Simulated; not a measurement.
# RuB₂

The computed numbers are results of r²SCAN, scalar-relativistic (no spin polarisation) in a plane-wave PAW code at 500 eV, 10×6×8 k-mesh, Gaussian smearing of 0.05 eV. The datasets are the program's generated set soft_2.

```yaml
crystal:
  lattice:
    - [2.86771, 0.00000, 0.00000]
    - [0.00000, 4.64386, 0.00000]
    - [0.00000, 0.00000, 4.03822]
  atoms:
    - { symbol: B, position: [0.00000, 0.80437, 0.36238] }
    - { symbol: B, position: [0.00000, 0.19563, 0.36238] }
    - { symbol: B, position: [0.50000, 0.30437, 0.63762] }
    - { symbol: B, position: [0.50000, 0.69563, 0.63762] }
    - { symbol: Ru, position: [0.00000, 0.00000, 0.84649] }
    - { symbol: Ru, position: [0.50000, 0.50000, 0.15351] }
```

The chain of runs began from a cell as deposited in COD, expanded in volume.

The cell is relaxed to zero pressure at this level.

Path: Γ–X–S–Y–Γ–Z–U–R–T–Z | X–U | Y–T | S–R, with Γ = (0.000, 0.000, 0.000), X = (0.500, 0.000, 0.000), S = (0.500, 0.500, 0.000), Y = (0.000, 0.500, 0.000), Z = (0.000, 0.000, 0.500), U = (0.500, 0.000, 0.500), R = (0.500, 0.500, 0.500), T = (0.000, 0.500, 0.500) in reciprocal vectors of the calculation's cell.

Is it a metal or an insulator, and if it has a gap, where are the band edges on this path?

A metal: bands cross the Fermi level.

Levels between -4 and 4 eV from the Fermi level at the path's named points:
```tsv
point	below E_F (eV)	above E_F (eV)
Γ	-3.53 -3.17 -2.37 -1.98 -1.31	0.02 1.87
X	-2.41 -2.41	0.50 0.50 1.77 1.77 1.79 1.79
S	-3.89 -3.89 -0.40 -0.40	1.51 1.51 3.53 3.53
Y	-3.66 -3.66 -3.07 -3.07 -2.45 -2.45	2.38 2.38 2.71 2.71
Z	-3.16 -2.82 -2.69 -2.08 -2.01 -0.67	0.93 2.97
U	-3.17 -3.17 -0.25 -0.25 -0.18 -0.18	1.07 1.07
R	-3.57 -3.57 -3.40 -3.40 -2.67 -2.67	0.90 0.90 1.14 1.14
T	-2.87 -2.87 -1.54 -1.54	0.38 0.38 2.88 2.88
```

Run time: the r2SCAN single point behind this (6 atoms in its input) took 32 s of wall time on 4 threads of Arm Neoverse V2, with a peak memory of 0.77 GiB. Launch command: `dft run input.yaml --threads 4 --pin off --max-ram 7168MiB --backend cpu --events-out ev --progress --plain --runs-dir out`. The host was shared, so the time is rough. The program was a development build.
